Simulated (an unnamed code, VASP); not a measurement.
# LiF (60-degree jump of the V_K centre in LiF): VASP beside the unnamed code, part 2 of 3

Aim: how closely do two programs agree when they are given the same cell, functional and k mesh? The unnamed-code run is a path of several images between two structures; VASP solves one of them, and the two are compared there.

VASP 6.6.1 and the unnamed code.

So far: The structure; the unnamed code: path of images, PBE0.

In doubt: the hybrid run may have settled on a false gap or state (step 2), so the values of those runs are not to be relied on.

## 3. VASP: single point, PBE0, pair 1

Level of this step: PBE0, spin-polarised from a ferromagnetic start; plane waves and PAW (Li_sv, F) (VASP).

The same cell, functional, mesh and smearing now go to VASP, with its own data sets.

Lines of VASP's logs that name or quote its potential files are left out.

The run reads the wave functions of an earlier VASP run, which isn't shown here.

Contents of INCAR:

```
SYSTEM = LiF
PREC = Accurate
ENCUT = 650
EDIFF = 1E-06
NELM = 100
ISMEAR = -1
SIGMA = 0.01
LREAL = Auto
ALGO = Normal
LHFCALC = .TRUE.
AEXX = 0.25
GGA = PE
LASPH = .TRUE.
NELECT = 159
NBANDS = 101
ISPIN = 2
MAGMOM = -0 -0 -0 -0 -0 -0 -0 -0 -0 -0 -0 -0 -0 -0 -0 -0 0.01 0.14 0.02 0.06 0.14 0.03 0.01 0.02 0.02 0.01 0.39 0.01 0.06 0.02 0.01 0.1
PRECFOCK = Fast
LORBIT = 11
LWAVE = .FALSE.
LCHARG = .FALSE.
ISIF = 2
NUPDOWN = 1
```

Contents of POSCAR:

```
LiF
1.0
   -4.0671287502      4.0671287502      4.0671287502
    4.0671287502     -4.0671287502      4.0671287502
    4.0671287502      4.0671287502     -4.0671287502
Li F
16 16
Direct
    0.0044404790      0.9888461854      0.9888461854
    0.0012781744      0.2506391026      0.7506391333
    0.0044404790      0.5155943243      0.5155943243
    0.0012781744      0.7506391333      0.2506391026
    0.2499999539      0.9998573933      0.7501424684
    0.2499999539      0.2290897479      0.5209101138
    0.2499999539      0.5209101138      0.2290897479
    0.2499999539      0.7501424684      0.9998573933
    0.4987217333      0.9993608513      0.4993608820
    0.4955594287      0.2344056602      0.2344056602
    0.4987217333      0.4993608820      0.9993608513
    0.4955594287      0.7611537992      0.7611537992
    0.7314879077      0.9816068031      0.2498811969
    0.7314879077      0.2498811969      0.9816068031
    0.7685120615      0.5001187877      0.7683931815
    0.7685120615      0.7683931815      0.5001187877
    0.9965705536      0.0005144907      0.4960559707
    0.0755262542      0.2877630810      0.2877630810
    0.9965705536      0.4960559707      0.0005144907
    0.9889774820      0.7444887256      0.7444887256
    0.2500000768      0.9894469778      0.2438954016
    0.2500000768      0.2438954016      0.9894469778
    0.2500000768      0.5061047059      0.7605531297
    0.2500000768      0.7605531297      0.5061047059
    0.5110226717      0.0055113820      0.0055113820
    0.5034293542      0.2539438910      0.7494853709
    0.4244736535      0.4622367807      0.4622367807
    0.5034293542      0.7494853709      0.2539438910
    0.7499999846      0.9974754918      0.7525244928
    0.7500001075      0.2525245851      0.4974755225
    0.7500001075      0.4974755225      0.2525245851
    0.7499999846      0.7525244928      0.9974754918
```

Contents of KPOINTS:

```
Automatic mesh
0
Gamma
1 1 1
0 0 0
```

The projector-augmented-wave data sets are Li_sv and F (PBE family, release 64).

Run with:

```sh
export OMP_NUM_THREADS=3
mpirun -np 1 vasp_gam
```

Numbers of over 12 decimals in the logs are rounded to 6 here.

What it wrote:

```text
[banner, memory and clock lines left out]
running    1 mpi-ranks, on    1 nodes
[...]
Offloading initialized ...    1 GPUs detected
[...]
LDA part: xc-table for (Slater+PW92), standard interpolation
 found WAVECAR, reading the header
 POSCAR, INCAR and KPOINTS ok, starting setup
[...]
reading WAVECAR
 the WAVECAR file was read successfully
 initial charge from wavefunction
 entering main loop
       N       E                     dE             d eps       ncg     rms          rms(c)
DAV:   1    -0.189447047110E+03   -0.18945E+03   -0.29059E+00   456   0.829E+00    0.148E+00
DAV:   2    -0.189530425578E+03   -0.83378E-01   -0.40886E-01   528   0.233E+00    0.845E-01
DAV:   3    -0.189524834904E+03    0.55907E-02   -0.63993E-02   520   0.106E+00    0.561E-01
DAV:   4    -0.189522003349E+03    0.28316E-02   -0.70342E-03   520   0.351E-01    0.375E-01
[...]
DAV:  11    -0.189518796044E+03    0.47480E-05   -0.51034E-06   448   0.118E-02    0.114E-02
DAV:  12    -0.189518794542E+03    0.15019E-05   -0.28486E-06   392   0.797E-03    0.736E-03
DAV:  13    -0.189518794128E+03    0.41484E-06   -0.12333E-06   328   0.557E-03
   1 F= -.18951879E+03 E0= -.18951879E+03  d E =-.782548E-13  mag=     1.0000
```

From OUTCAR (step 3):

```text
  Total      -10.7099171    -10.5641165    -10.5640758      0.0130059     -2.1466488      0.0130314
  in kB      -63.7636161    -62.8955633    -62.8953208      0.0774331    -12.7804998      0.0775849
  external PRESSURE =     -63.1848334 kB  Pullay stress =       0.0000000 kB

 POSITION                                       TOTAL-FORCE (eV/Angst)
 -----------------------------------------------------------------------------------
      8.02547      0.01806      0.01806         0.027126      0.003093      0.003096
      4.06713      2.03876     -2.02837         0.000006     -0.000873     -0.000878
      4.17592      0.01806      0.01806        -0.027107      0.003098      0.003102
      4.06713     -2.02837      2.03876        -0.000002     -0.000897     -0.000910
      6.10069      0.00116      2.03240        -0.000001      0.012227     -0.012229
      2.03356      2.20365     -0.17009         0.000024     -0.024835      0.024892
      2.03356     -0.17009      2.20365         0.000008      0.024789     -0.024737
      6.10069      2.03240      0.00116        -0.000020     -0.012213      0.012218
      4.06713     -0.00520      4.06193        -0.000006      0.000801      0.000792
     -0.10879      2.01550      2.01550         0.027061     -0.003085     -0.003092
      4.06713      4.06193     -0.00520        -0.000000      0.000836      0.000833
      4.17592      2.01550      2.01550        -0.027068     -0.003074     -0.003070
      2.03356     -0.00097      5.95108         0.000004      0.001823      0.015085
      2.03356      5.95108     -0.00097         0.000003      0.015078      0.001820
[...]
-----------------------------------------------------------------------------------
    total drift:                                0.000071     -0.000163     -0.000038

  FREE ENERGIE OF THE ION-ELECTRON SYSTEM (eV)
  ---------------------------------------------------
  free  energy   TOTEN  =      -189.5187941275 eV

  energy  without entropy=     -189.5187941275  energy(sigma->0) =     -189.51879413

 magnetization (x)
# of ion       s       p       d       tot
------------------------------------------
    1       -0.000  -0.000   0.000  -0.000
    2       -0.000  -0.000   0.000  -0.000
    3       -0.000  -0.000   0.000  -0.000
    4       -0.000  -0.000   0.000  -0.000
    5       -0.000  -0.000   0.000  -0.000
    6       -0.001  -0.001   0.000  -0.002
    7       -0.001  -0.001   0.000  -0.002
    8       -0.000  -0.000   0.000  -0.000
    9       -0.000  -0.000   0.000  -0.000
   10       -0.000  -0.000   0.000  -0.000
   11       -0.000  -0.000   0.000  -0.000
   12       -0.000  -0.000   0.000  -0.000
   13       -0.000  -0.000   0.000  -0.000
[...]
--------------------------------------------------
tot          0.011   0.930   0.000   0.941

[... 3 further parts left out ...]
[key lines of the parts left out:]
E-fermi :  -3.0506
```

The run ends at a pressure of -6.32 GPa, with forces up to 0.035 eV/Å.

## 4. Comparison

Known differences besides the potentials themselves: exact exchange at q = 0 is treated differently, which shows on coarse meshes; VASP keeps PBE cores, the unnamed code makes them for the functional; the cutoff is 420 eV in the unnamed code and 650 eV in VASP (PREC = Accurate, projectors in real space); VASP takes a coarser grid for exact exchange (PRECFOCK = Fast). Total energies have different zeros and are not compared.

The largest component of a force difference here is 38 meV/Å. Moments aren't recorded for both runs of this pair, so they may hold unlike magnetic states. The cell carries a charge of +1 e against a uniform background, so its pressure also hangs on how the neutralising background is counted, and in a defect's cell a gap may be the spacing between its levels.

## 5. The unnamed code: path of images, PBE0

With cell and atoms fixed, the geometry can't cause a difference; cores, projectors, grids and the points listed under the comparison can.

The unnamed-code run is a path of several images between two structures; VASP solves one of them, and the two are compared there.

This is the run of step 2 again, met here at its other cell.

## 6. VASP: single point, PBE0, pair 2

The same cell, functional, mesh and smearing now go to VASP, with its own data sets.

The run reads the wave functions of an earlier VASP run, which isn't shown here.

INCAR is that of step 3.

Contents of POSCAR:

```
LiF
1.0
   -4.0671287502      4.0671287502      4.0671287502
    4.0671287502     -4.0671287502      4.0671287502
    4.0671287502      4.0671287502     -4.0671287502
Li F
16 16
Direct
    0.0003443461      0.0009248539      0.9964458956
    0.0008962096      0.2519150641      0.7498429942
    0.9995716880      0.5017205319      0.5019049372
    0.9969034666      0.7450697251      0.2530803826
    0.2510692586      0.0018005331      0.7498552879
    0.2405561909      0.2412836082      0.5106077598
    0.2440346891      0.5067539354      0.2397337434
    0.2519037540      0.7462287738      0.9976517832
    0.5013571306      0.0006397634      0.5020394301
    0.5063693889      0.2452468464      0.2396120359
    0.4975275248      0.4981998664      0.0000047945
    0.4938844141      0.7600005286      0.7582746181
    0.7439345263      0.9973235418      0.2531200912
    0.7461615273      0.2527327171      0.9984501351
    0.7588390212      0.4946526465      0.7582211406
    0.7614917526      0.7621849935      0.4954139944
    0.9984466929      0.9994746908      0.4984585255
    0.0083443387      0.2539463497      0.2526421127
    0.9999913944      0.5014563406      0.0003947502
    0.9926419836      0.7464719429      0.7469432827
    0.2526405145      0.0092399337      0.2529473649
    0.2492838467      0.2498954576      0.9993436402
    0.2496085230      0.5011430975      0.7502077479
    0.2488277510      0.7506349534      0.4991780749
    0.5004740752      0.0006582039      0.0007082392
    0.5004337519      0.2505062078      0.7502399573
    0.4891589675      0.4900210007      0.4945638861
    0.4992906851      0.7499167563      0.2497682179
    0.7457612449      0.9934525063      0.7469651655
    0.7495115565      0.2495313186      0.4990552610
    0.7490402166      0.5000225282      0.2497154780
    0.7492016327      0.7499997387      0.9951540752
```

KPOINTS is that of step 3.

What it wrote:

```text
[... set-up lines as in an earlier step ...]
 entering main loop
       N       E                     dE             d eps       ncg     rms          rms(c)
DAV:   1    -0.189225629428E+03   -0.18923E+03   -0.23967E+00   414   0.814E+00    0.198E+00
DAV:   2    -0.189337726908E+03   -0.11210E+00   -0.57734E-01   520   0.302E+00    0.158E+00
DAV:   3    -0.189320039462E+03    0.17687E-01   -0.24973E-01   488   0.223E+00    0.105E+00
DAV:   4    -0.189304798600E+03    0.15241E-01   -0.59376E-02   472   0.107E+00    0.746E-01
[...]
DAV:  20    -0.189302524992E+03   -0.97247E-07   -0.17842E-05   424   0.174E-02    0.114E-02
DAV:  21    -0.189302523520E+03    0.14727E-05   -0.66497E-06   424   0.115E-02    0.800E-03
DAV:  22    -0.189302523028E+03    0.49121E-06   -0.24950E-06   360   0.629E-03
   1 F= -.18930252E+03 E0= -.18930252E+03  d E =-.184573E-13  mag=     1.0000
```

OUTCAR, selected parts (step 6):

```text
  Total      -12.7646666    -12.7850481    -12.2463733     -0.8598390     -1.5442217     -1.5757537
  in kB      -75.9969746    -76.1183203    -72.9112128     -5.1192220     -9.1938300     -9.3815620
  external PRESSURE =     -75.0088359 kB  Pullay stress =       0.0000000 kB

 POSITION                                       TOTAL-FORCE (eV/Angst)
 -----------------------------------------------------------------------------------
      4.05503      4.05031     -4.04751         0.003506     -0.000663     -0.002428
      4.07063      2.02878     -2.02149        -0.003996     -0.006063      0.000795
      0.01649      4.06614      4.06464        -0.007432     -0.005585      0.003503
      0.00507      2.05355      6.05552        -0.001019     -0.001420      0.010418
      2.03595      4.06357     -2.02130        -0.005540     -0.003437      0.000215
      2.07967      2.07375     -0.11700        -0.016317     -0.024944      0.050936
      2.04354     -0.09348      2.07853        -0.005714      0.035812     -0.007877
      6.06806      2.04709      0.00196         0.010005     -0.003321      0.000887
      0.00538      4.07834     -0.00017        -0.003866     -0.006216     -0.001165
     -0.08749      2.03655      2.08239         0.036273     -0.003285     -0.017977
      0.00275     -0.00272      4.04973         0.000393     -0.000841      0.003689
      4.16633      2.00167      2.01571        -0.045413     -0.000141     -0.002753
      2.06004     -0.00109      6.05245        -0.001939     -0.004237      0.018393
      2.05399      6.06766      0.00181        -0.002820     -0.000316      0.001982
[...]
-----------------------------------------------------------------------------------
    total drift:                                0.002945      0.000439     -0.001330

  FREE ENERGIE OF THE ION-ELECTRON SYSTEM (eV)
  ---------------------------------------------------
  free  energy   TOTEN  =      -189.3025230284 eV

  energy  without entropy=     -189.3025230284  energy(sigma->0) =     -189.30252303

 magnetization (x)
# of ion       s       p       d       tot
------------------------------------------
    1       -0.000  -0.001   0.000  -0.001
    2       -0.000  -0.000   0.000  -0.000
    3       -0.000  -0.000   0.000  -0.000
    4       -0.000  -0.000   0.000  -0.001
    5       -0.000  -0.000   0.000  -0.000
    6       -0.001  -0.001   0.000  -0.001
    7       -0.000  -0.001   0.000  -0.001
    8       -0.000  -0.000   0.000  -0.001
    9       -0.000  -0.000   0.000  -0.000
   10       -0.000  -0.001   0.000  -0.001
   11       -0.000  -0.000   0.000  -0.000
   12       -0.000  -0.001   0.000  -0.001
   13       -0.000  -0.000   0.000  -0.001
[...]
--------------------------------------------------
tot          0.004   0.962   0.000   0.966

[... 2 parts as in an earlier step ...]

[... 1 further part left out ...]
[key lines of the parts left out:]
E-fermi :  -3.1309
```

The run ends at a pressure of -7.50 GPa, with forces up to 0.059 eV/Å.

## 7. Comparison

The largest component of a force difference here is 46 meV/Å. Moments aren't recorded for both runs of this pair, so they may hold unlike magnetic states. The cell carries a charge of +1 e against a uniform background, so its pressure also hangs on how the neutralising background is counted, and in a defect's cell a gap may be the spacing between its levels.

## 8. The unnamed code: path of images, PBE0

A single point takes one fixed geometry, so differences don't come from the geometry; what else differs is listed under the comparison.

The unnamed-code run is a path of several images between two structures; VASP solves one of them, and the two are compared there.

This is the run of step 2 again, met here at its other cell.

(Continued in part 3 of 3.)

[Lines on the potential files, build, host, timing and source positions are cut from VASP's logs without a mark.]

[Logs are printed without paths, hosts, clocks, repeated set-up lines and the standing remarks that a program may print on its own settings, such as how far it seeks lower states.]

[Hosts, paths, dates, database ids (printed as entryN), source tags and the programs' standing remarks are cut or masked in the printed files.]

[VASP runs that did not converge can be left out without a line of their own.]
